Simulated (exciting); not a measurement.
# SnS2 (Berndtite-2T) (P-3m1) in exciting: single point with PBE

Aim: the single point of SnS2 (Berndtite-2T) with PBE.

Everything below comes from runs of exciting sodium. Logs are shortened: lines on timing, memory, paths and dates and some standing lists are left out, and cuts for length are marked.

### Step 1. Starting point

Symmetry: P-3m1, No. 164, trigonal system. The conventional cell has a = 3.639 Å, b = 3.639 Å, c = 5.868 Å, α = 90.00°, β = 90.00°, γ = 120.00°. Around Sn (site symmetry -3m) lie 6 S at 2.56 Å. Around S (site symmetry 3m) lie 3 Sn at 2.56 Å.

### Step 2. Single point, PBE

input.xml reads:

```xml
<input>
  <title>SnS2</title>
  <structure speciespath="./" tshift="false">
    <crystal scale="1">
      <basevect>6.876713367513 0.000000000000 0.000000000000</basevect>
      <basevect>-3.438356683757 5.955408470864 0.000000000000</basevect>
      <basevect>0.000000000000 0.000000000000 11.088912899304</basevect>
    </crystal>
    <species speciesfile="Sn.xml" rmt="2.3">
      <atom coord="0.000000000000 0.000000000000 0.000000000000"/>
    </species>
    <species speciesfile="S.xml" rmt="1.9">
      <atom coord="0.666666666700 0.333333333300 0.750000000000"/>
      <atom coord="0.333333333300 0.666666666700 0.250000000000"/>
    </species>
  </structure>
  <groundstate do="fromscratch" ngridk="8 8 5" rgkmax="7.5" gmaxvr="14" lmaxapw="10" lmaxmat="10" lmaxvr="8" xctype="GGA_PBE" stype="Gaussian" swidth="0.00040424" nempty="12" ValenceRelativity="iora*" epsengy="1e-05" epspot="1e-05" maxscl="60" tforce="true" outputlevel="normal"/>
</input>
```

Potentials or basis: all-electron LAPW+lo, shipped species files, valence relativity iora*.

Launch:

```sh
$ OMP_NUM_THREADS=1 exciting_smp
```

INFO.OUT:

```text
================================================================================
EXCITING SODIUM started
[... 10 lines left out ...]

 Lattice vectors (cartesian) :
      6.8767133675      0.0000000000      0.0000000000
     -3.4383566838      5.9554084709      0.0000000000
      0.0000000000      0.0000000000     11.0889128993

 Reciprocal lattice vectors (cartesian) :
      0.9136901557      0.5275192573     -0.0000000000
      0.0000000000      1.0550385146      0.0000000000
      0.0000000000     -0.0000000000      0.5666186906

 Unit cell volume                           :     454.1313140528
 Brillouin zone volume                      :       0.5462081248

 Species :    1 (Sn)
     parameters loaded from                 :    Sn.xml
     name                                   :    tin
     nuclear charge                         :     -50.00000000
     electronic charge                      :      50.00000000
     atomic mass                            :  216395.09200000
     muffin-tin radius                      :       2.30000000
     # of radial points in muffin-tin       :     400

     atomic positions (lattice) :
       1 :   0.00000000  0.00000000  0.00000000

 Species :    2 (S)
     parameters loaded from                 :    S.xml
     name                                   :    sulphur
     nuclear charge                         :     -16.00000000
     electronic charge                      :      16.00000000
     atomic mass                            :   58452.74216000
     muffin-tin radius                      :       1.90000000
     # of radial points in muffin-tin       :     300

     atomic positions (lattice) :
       1 :   0.66666667  0.33333333  0.75000000
       2 :   0.33333333  0.66666667  0.25000000

 Total number of atoms per unit cell        :       3

 Spin treatment                             :    spin-unpolarised

 Number of Bravais lattice symmetries       :      24
 Number of crystal symmetries               :      12

 k-point grid                               :       8    8    5
 Total number of k-points                   :      40
 k-point set is reduced with crystal symmetries

 R^MT_min * |G+k|_max (rgkmax)              :       7.50000000
 Species with R^MT_min                      :       2 (S)
 Maximum |G+k| for APW functions            :       3.94736842
 Maximum |G| for potential and density      :      14.00000000

 G-vector grid sizes                        :      32    32    50
 Total number of G-vectors                  :   21049

 Maximum angular momentum used for
     APW functions                          :      10
     computing H and O matrix elements      :      10
     potential and density                  :       8
     inner part of muffin-tin               :       2

 Total nuclear charge                       :     -82.00000000
 Total electronic charge                    :      82.00000000
 Total core charge                          :      50.00000000
 Total valence charge                       :      32.00000000

 Number of empty states                     :      12
 Total number of valence states             :      29

 Maximum Hamiltonian size                   :     519
 Maximum number of plane-waves              :     494
 Total number of local-orbitals             :      25

 Exchange-correlation type                  :      20
     Perdew-Burke-Ernzerhof, Phys. Rev. Lett. 77, 3865 (1996)
     Generalised gradient approximation (GGA)

 Smearing scheme                            :    Gaussian
 Smearing width                             :       0.00040424

 Using multisecant Broyden potential mixing
[... 16 lines left out ...]
+ SCF iteration number :    1                                                  +
++++++++++++++++++++++++++++++++++++++++++++++++++++++++++++++++++++++++++++++++
 Total energy                               :     -6973.15695410
 _______________________________________________________________
 Fermi energy                               :         0.17782266
 Kinetic energy                             :      7311.61551103
 Coulomb energy                             :    -14068.00634231
 Exchange energy                            :      -212.79468509
 Correlation energy                         :        -3.97143773

 DOS at Fermi energy (states/Ha/cell)       :         0.00000000

 Electron charges :
     core                                   :        50.00000000
     core leakage                           :         0.00141817
     valence                                :        32.00000000
     interstitial                           :         7.42851934
     charge in muffin-tin spheres :
                  atom     1    Sn          :        47.10137093
                  atom     2     S          :        13.73505486
                  atom     3     S          :        13.73505486
     total charge in muffin-tins            :        74.57148066
     total charge                           :        82.00000000

 Estimated fundamental gap                  :         0.07502309
        valence-band maximum at    1      0.0000  0.0000  0.0000
     conduction-band minimum at   30      0.5000  0.0000  0.4000

++++++++++++++++++++++++++++++++++++++++++++++++++++++++++++++++++++++++++++++++
+ SCF iteration number :    2                                                  +
++++++++++++++++++++++++++++++++++++++++++++++++++++++++++++++++++++++++++++++++
 Total energy                               :     -6977.24029817
 _______________________________________________________________
 Fermi energy                               :         0.18451600
 Kinetic energy                             :      7307.93488136
 Coulomb energy                             :    -14068.42410697
 Exchange energy                            :      -212.77562788
 Correlation energy                         :        -3.97544468

 DOS at Fermi energy (states/Ha/cell)       :         0.00000000

 Electron charges :
     core                                   :        50.00000000
     core leakage                           :         0.00142734
     valence                                :        32.00000000
     interstitial                           :         7.51046086
     charge in muffin-tin spheres :
                  atom     1    Sn          :        47.23990072
                  atom     2     S          :        13.62481921
                  atom     3     S          :        13.62481921
     total charge in muffin-tins            :        74.48953914
     total charge                           :        82.00000000
[... 384 lines left out ...]
++++++++++++++++++++++++++++++++++++++++++++++++++++++++++++++++++++++++++++++++
+ SCF iteration number :   14                                                  +
++++++++++++++++++++++++++++++++++++++++++++++++++++++++++++++++++++++++++++++++
 Total energy                               :     -6977.51899599
 _______________________________________________________________
 Fermi energy                               :         0.19021030
 Kinetic energy                             :      7306.95438832
 Coulomb energy                             :    -14067.76789304
 Exchange energy                            :      -212.72834489
 Correlation energy                         :        -3.97714638

 DOS at Fermi energy (states/Ha/cell)       :         0.00000000

 Electron charges :
     core                                   :        50.00000000
     core leakage                           :         0.00142580
     valence                                :        32.00000000
     interstitial                           :         7.57788212
     charge in muffin-tin spheres :
                  atom     1    Sn          :        47.31691902
                  atom     2     S          :        13.55259943
                  atom     3     S          :        13.55259943
     total charge in muffin-tins            :        74.42211788
     total charge                           :        82.00000000

 Estimated fundamental gap                  :         0.05383920
        valence-band maximum at    1      0.0000  0.0000  0.0000
     conduction-band minimum at   30      0.5000  0.0000  0.4000

 RMS change in effective potential (target) :  0.412138E-09  ( 0.100000E-04)
 Absolute change in total energy   (target) :  0.110807E-05  ( 0.100000E-04)
 Charge distance                   (target) :  0.102761E-08  ( 0.100000E-04)
 Abs. change in max-nonIBS-force   (target) :  0.118706E-07  ( 0.500000E-04)

++++++++++++++++++++++++++++++++++++++++++++++++++++++++++++++++++++++++++++++++
| Convergency criteria checked for the last 2 iterations                       +
| Convergence targets achieved. Performing final SCF iteration                 +
++++++++++++++++++++++++++++++++++++++++++++++++++++++++++++++++++++++++++++++++
 Total energy                               :     -6977.51899618
 _______________________________________________________________
 Fermi energy                               :         0.19021030
 Kinetic energy                             :      7306.95438826
 Coulomb energy                             :    -14067.76789315
 Exchange energy                            :      -212.72834490
 Correlation energy                         :        -3.97714638

 DOS at Fermi energy (states/Ha/cell)       :         0.00000000

 Electron charges :
     core                                   :        50.00000000
     core leakage                           :         0.00142580
     valence                                :        32.00000000
     interstitial                           :         7.57788212
     charge in muffin-tin spheres :
                  atom     1    Sn          :        47.31691902
                  atom     2     S          :        13.55259943
                  atom     3     S          :        13.55259943
     total charge in muffin-tins            :        74.42211788
     total charge                           :        82.00000000

 Estimated fundamental gap                  :         0.05383920
        valence-band maximum at    1      0.0000  0.0000  0.0000
     conduction-band minimum at   30      0.5000  0.0000  0.4000

++++++++++++++++++++++++++++++++++++++++++++++++++++++++++++++++++++++++++++++++
+ Self-consistent loop stopped                                                 +
++++++++++++++++++++++++++++++++++++++++++++++++++++++++++++++++++++++++++++++++
 STATE.OUT is written

--------------------------------------------------------------------------------
- Writing atomic positions and forces                                          -
--------------------------------------------------------------------------------

 Atomic positions (lattice) :
 atom     1  Sn  :     0.00000000    0.00000000    0.00000000
 atom     2   S  :     0.66666667    0.33333333    0.75000000
 atom     3   S  :     0.33333333    0.66666667    0.25000000

 Total atomic forces including IBS (cartesian) :
 atom     1  Sn  :    -0.00000000   -0.00000000   -0.00000000
 atom     2   S  :    -0.00000000   -0.00000000   -0.00500849
 atom     3   S  :     0.00000000    0.00000000    0.00500849

 Atomic force components including IBS (cartesian) :
 atom     1  Sn  :     0.00000000   -0.00000000   -0.00000000   HF force
                 :     0.00000000    0.00000000   -0.00000000   core correction
                 :    -0.00000000   -0.00000000   -0.00000000   IBS correction
 atom     2   S  :     0.00000000   -0.00000000   -0.45893967   HF force
                 :     0.00000000    0.00000000    0.44527296   core correction
                 :     0.00000000    0.00000000    0.00865823   IBS correction
 atom     3   S  :    -0.00000000    0.00000000    0.45893967   HF force
                 :    -0.00000000   -0.00000000   -0.44527296   core correction
                 :    -0.00000000   -0.00000000   -0.00865823   IBS correction

********************************************************************************
[... 7 lines left out ...]
| EXCITING SODIUM stopped                                                      =
================================================================================
```

It took 4.4 min on 1 thread of Arm Neoverse V1, shared host; peak memory 0.18 GiB.

Results:

| Quantity | Value |
| --- | --- |
| Free energy | -189867.9644 eV |
| Largest force | 0.258 eV/Å |
| Band gap on the k mesh | 1.47 eV, indirect (least direct gap 1.95 eV) |
| All electrons inside the program's atomic spheres | Sn 47.32; S 13.55 (radii Sn 2.3, S 1.9 bohr) |

Forces in eV/Å, atoms in the order of the input:
```
Sn   0.000  0.000  0.000
S    0.000  0.000 -0.258
S    0.000  0.000  0.258
```

Caveat: spin-orbit coupling is left out, which moves the levels of the heavy elements; an odd mesh through Γ misses points on the zone boundary, where band edges often lie.
